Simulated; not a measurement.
Runs of the program on CaNi3. The structure is trigonal, space group R-3m (No. 166). The conventional cell has a = 4.977 Å, b = 4.977 Å, c = 23.991 Å, α = 90.00°, β = 90.00°, γ = 120.00°. Around Ni (site symmetry -3m) lie 6 Ni at 2.50 Å. Ni (site symmetry 3m) has 6 Ni at 2.41 to 2.43 Å as nearest neighbours. Around Ni (site symmetry m) lie 7 Ni at 2.41 to 2.50 Å. Ca (site symmetry -3m) is surrounded by 18 Ni at 2.87 to 3.16 Å. Around Ca (site symmetry 3m) lie 12 Ni at 2.87 to 3.05 Å and 3 Ca at 3.14 Å. The cell is a database's computed one.

| task | level | cell | cutoff (eV) | points for each segment of the path | gap on the mesh (eV) | pressure (GPa) | moment (μB) | relaxed volume (Å³/atom) | largest force (eV/Å) |
| --- | --- | --- | --- | --- | --- | --- | --- | --- | --- |
| relaxation of cell and atoms | revPBE+D3(BJ) | relaxed | 420 | - | - | 0.0 | 2.25 | (b) | - |
| band structure | r2SCAN | as given | 500 | 10 | none | -1.1 | 3.34 | - | (a) |
| relaxation of cell and atoms | RPBE | relaxed | 420 | - | - | 0.0 | 2.66 | 15.20 | - |
| band structure | BLYP | as given | 420 | 10 | none | 7.5 | 2.16 | - | 0.12 |

Alike in all rows: potentials or basis built-in PAW; spin collinear, ferromagnetic start; k mesh 6 × 6 × 6; smearing fermi-dirac 0.05 eV.

Estimate the missing entries.

(a) 0.14; (b) 13.82.

Caveats: the PAW data sets come from PBE, with cores solved anew for the run's functional, which leaves a small shift of forces and pressure; the plane-wave basis is chosen anew once the cell has moved, so the energies of steps on either side of that aren't comparable (some runs); the magnetic or orbital state may not be the lowest (some runs).

A gap of «none» marks a metal or a gap under the smearing width.

Runs at the PBE level aren't shown here.

Wall time of the runs with 12 atoms in the input: BLYP band structure, 2.8 min; r2SCAN band structure, 4.2 min; revPBE+D3(BJ) cell relaxation, 4.8 min; RPBE cell relaxation, 5.4 min. They ran on 4 threads of Intel Xeon at 2.5 GHz (Skylake/Cascade Lake). Launch command: `dft run input.yaml --threads 4 --pin off --max-ram 11264MiB --backend cpu --events-out ev --progress --plain --runs-dir out`. This isn't a like-for-like benchmark. The hosts were shared with other jobs. The program was a development build.
